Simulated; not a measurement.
# AlH3: do the settings matter for the field gradients?

Cell: a computed structure from the Materials Project (it need not be an observed phase), taken as it stands.

```cif
data_AlH3
_symmetry_space_group_name_H-M 'Pnnm'
_symmetry_Int_Tables_number 58
_cell_length_a 5.3791
_cell_length_b 7.3404
_cell_length_c 5.7477
_cell_angle_alpha 90.000
_cell_angle_beta 90.000
_cell_angle_gamma 90.000
loop_
_atom_site_label
_atom_site_type_symbol
_atom_site_symmetry_multiplicity
_atom_site_Wyckoff_symbol
_atom_site_fract_x
_atom_site_fract_y
_atom_site_fract_z
Al1 Al 4 g 0.7122 0.9143 0.0000
Al4 Al 2 c 0.5000 0.0000 0.5000
H7 H 8 h 0.2972 0.0840 0.2984
H8 H 4 g 0.5982 0.1379 0.0000
H9 H 4 g 0.3257 0.8009 0.5000
H16 H 2 a 0.0000 0.0000 0.0000
```

One atom of each set is listed.

Reference run. All values are calculated (DFT, PBE, plane waves and PAW, scalar-relativistic, 420 eV cutoff, Γ-centred 5×4×5 k-points, Fermi–Dirac smearing 0.02 eV), not measured.

Question: The input is changed as follows: `crystal.lattice`: [[5.37911882, 0.0, 0.0], [0.0, 7.34038332, 0.0], [0.0, 0.0, 5.74767381]] → [[4.30329506, 0.0, 0.0], [0.0, 5.87230666, 0.0], [0.0, 0.0, 4.59813905]]; `scf.max_iter`: not typed → 100. What happens to V_zz (10²¹ V/m²) and η?

Answer: 

```
site  V_zz reference  η reference  V_zz changed  η changed
 Al1           -0.78         0.55         -1.57       0.30
 Al4            0.98         0.16          1.49       0.32
  H7            1.22         0.23          3.72       0.25
  H8           -0.63         0.82         -2.04       0.71
  H9            1.50         0.02          4.63       0.01
 H16            1.75         0.00          5.30       0.00
```

The largest change of V_zz is on H16, from 1.75 to 5.30. Where |V_zz| stays above 0.1 and the axes keep their order, η moves most on Al4, from 0.16 to 0.32. On Al1 V_xx and V_yy change places (or their axes turn by over 50°), so the two values of η hide a larger change. At these positions the changed run has forces up to 5.5 eV/Å, so its atoms aren't at their own equilibrium. Its pressure is 142 GPa, against 2 GPa in the reference run. SCF iterations: 6 and 6. The changed input holds a lattice far too small, so its numbers aren't properties of the crystal.

Time and hardware: of two timed runs behind this (inputs of 24 atoms), the shorter needed 13 s of wall time and the longer 21 s, on one thread of AMD EPYC 7R13 (Zen 3). Launch command: `dft run input.yaml --threads 1 --pin off --max-ram 2560MiB --backend cpu --events-out ev --progress --plain --runs-dir out`. The hosts were shared, and the program was a development build.
